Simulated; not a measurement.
K2SO4: 39K nuclear quadrupole resonance

Cell: a computed structure from the Materials Project (it need not be an observed phase), atoms as given.

Space group C2/c (No. 15); a = 6.0304, b = 9.9646, c = 8.0297 Å, β = 90.19°.

| site | Wyckoff | site symmetry | x | y | z |
| --- | --- | --- | --- | --- | --- |
| K1 | 4e | 2 | 0.5000 | 0.8080 | 0.7500 |
| K3 | 4a | -1 | 0.0000 | 0.0000 | 0.5000 |
| S | 4e | 2 | 0.5000 | 0.1493 | 0.7500 |
| O7 | 8f | 1 | 0.4870 | 0.2356 | 0.9010 |
| O11 | 8f | 1 | 0.2981 | 0.0609 | 0.7410 |

One atom of each set is listed; the run and its k-mesh use a cell of 14 atoms with edges of 5.82, 5.82, 8.03 Å.

Level of theory: DFT, PBE, plane waves and PAW, scalar-relativistic, 420 eV cutoff, Γ-centred 5×5×3 k-points, Fermi–Dirac smearing 0.02 eV.

39K: I = 3/2, Q = 60.30 mb (year-2017 value). Static lattice, zero field.

Sites with a gradient: K1 (2 atoms; 10 O at 2.80–3.40 Å; also 3 S at 3.40–3.41 Å, 2 K at 3.67 Å); K3 (2 atoms; 6 O at 2.71–2.82 Å).

Question: The simulated spectrum has lines at 0.598, 0.836 MHz. Sort them into the sets that belong together, and say which site each set most likely comes from.

Answer: For I = 3/2 there is one line, ν = (|C_Q|/2)(1 + η²/3)^½. K1: 0.836 MHz (|C_Q| = 1.66 MHz, η = 0.24). K3: 0.598 MHz (|C_Q| = 1.07 MHz, η = 0.86).

The sites follow from the calculation. Like point charges on the first shell alone (each adding as 1/d³) would give the same order.

The largest force is 0.3 eV/Å, so the atoms aren't at the calculated equilibrium and relaxing them would move these values.

Run time: the run behind this (14 atoms in its input) took 27 s of wall time on one thread of Arm Neoverse V2. Launch command: `dft run input.yaml --threads 1 --pin off --max-ram 2560MiB --backend cpu --events-out ev --progress --plain --runs-dir out`. The host was shared, so the time is rough. The program was a development build.
